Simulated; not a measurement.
The calculation used DFT PBE, scalar-relativistic, plane waves, PAW.

Settings: cutoff 420 eV, Γ-centred mesh 9×9×9 on the computed 3-atom cell, Gaussian smearing of 0.02 eV; no spin polarisation.

Structure with the computed forces (eV/Å) in the last three columns:

```xyz
3
Lattice="1.7193 0.9926 6.7294 -1.6771 1.0265 6.7132 0.0504 -1.9657 6.7132" Properties=species:S:1:pos:R:3:forces:R:3 pbc="T T T" pressure_GPa=-1.48
Zr    0.1256    0.0725   -0.1582   -0.5990   -0.3460    2.2740
Cl    0.1854    0.1071   11.6501    0.0490    0.0280   -0.5780
Cl   -0.1875   -0.1083   15.3758    0.5500    0.3180   -1.6950
```

Stress tensor (GPa, compression positive):

```
-0.08  0.52  2.33
 0.52 -0.68  1.34
 2.33  1.34 -3.67
```

 The cell holds layers, and where no dispersion correction was added their binding is poorly described.

Timing: the PBE single point behind this (3 atoms in its input) took 30 s of wall time on one thread (processor not recorded). The program was a development build.
